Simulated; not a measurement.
# Strain and the gap of CdI2 (P-3m1)

CdI2 (started from an entry of an open crystallographic database), relaxed with r2SCAN+rVV10. It is trigonal, P-3m1 (No. 164); a = 4.248 Å, c = 6.884 Å in the conventional setting, 35.87 Å³ an atom. Cd is surrounded by 6 I at 2.99 Å; I is surrounded by 3 Cd at 2.99 Å.

The axes x, y and z are those of this cell:
```yaml
crystal:
  lattice:
    - [4.24836, 0.00000, 0.00000]
    - [-2.12418, 3.67918, 0.00000]
    - [0.00000, 0.00000, 6.88442]
  atoms:
    - { symbol: Cd, position: [0.00000, 0.00000, 0.00000] }
    - { symbol: I, position: [0.33333, 0.66667, 0.24956] }
    - { symbol: I, position: [0.66667, 0.33333, 0.75044] }
```

Unstrained: PBE gives an indirect gap of 2.329 eV, from k = (-1/8, 1/8, 0.203) to k = (0, 0.456, 0.359); the least direct gap is 2.621 eV at Γ. r2SCAN gives an indirect gap of 2.780 eV, from k = (-1/8, 1/8, 0.203) to k = (0, 0.456, 0.359); the least direct gap is 3.147 eV at k = (0, 0.417, 1/4). The HSE06 gap is indirect, 3.286 eV (k = (-1/8, 1/8, 0.203) to k = (0, 0.456, 0.359)), below the direct gap of 3.644 eV at Γ. Meshes: PBE 12×12×4, r2SCAN 12×12×4, HSE06 6×6×4. Strains are changes of length per length, and xy shears are angles. After each strain the atoms were relaxed again with r2SCAN+rVV10 within the symmetry that the strain leaves, so tilts or polar shifts that break it weren't tested; points keep the names that they have in the unstrained zone. No spin polarisation and no zero-point or thermal motion.

Changes of the least gap in eV (an overlap counts as a negative gap):
```json
{"strain": "xy shear, engineering strain (angle) +2.62 %", "volume change (%)": "0.0", "space group": "P-1", "PBE": "-0.096", "r2SCAN": "-0.104", "HSE06": "-0.104"}
{"strain": "biaxial +1.02 % in x and y, z held", "volume change (%)": "+2.1", "space group": "P-3m1", "PBE": "+0.045", "r2SCAN": "+0.042", "HSE06": "+0.045"}
```

Xy shear, engineering strain (angle) +2.62 %. HSE06: the gap goes from 3.286 to 3.182 eV (-0.104 eV); the edges go from (-1/8, 1/8, 0.203) → (0, 0.456, 0.359) to (0.135, 0, 0.198) → (0.456, -0.456, 0.346). Stress change with PBE, compression positive: xx +0.01, yy +0.04, zz +0.01, xy -0.34, xz +0.03 GPa.

Biaxial +1.02 % in x and y, z held. HSE06: the gap goes from 3.286 to 3.331 eV (+0.045 eV); the edges go from (-1/8, 1/8, 0.203) → (0, 0.456, 0.359) to (0, 0.141, -0.182) → (0, 0.456, 0.354). Stress change with PBE, compression positive: xx -0.61, yy -0.61, zz -0.23 GPa.

No spin-orbit coupling is included; it can move band edges with weight on the heavy atoms by tenths of an eV.

Where an edge lies off the special points, it is a point of the mesh or the k point where a search put PBE's edge or least direct gap, reused for the other functionals, whose own edges may lie a little apart.

Coordinates of k points refer to the reciprocal vectors of the primitive cell of the runs.

The meshes of the hybrids are coarse, so their gaps aren't converged to the digits shown.

Wall times with 3 atoms in the input: PBE single point (3 runs), 3.2 to 13 s each; r2SCAN single point (3 runs), 7.3 to 29 s each; HSE06 single point (3 runs), 1.9 to 3.4 min each. They ran on 4 threads of Arm Neoverse V1 or Intel Xeon Platinum 8259CL (Skylake/Cascade Lake). Launch command: `dft run input.yaml --threads 4 --pin off --max-ram 5529MiB --backend cpu --events-out ev --progress --plain --runs-dir out`. Each time covers all that its run computed. The hosts were shared, so the times are rough. The program was a development build.
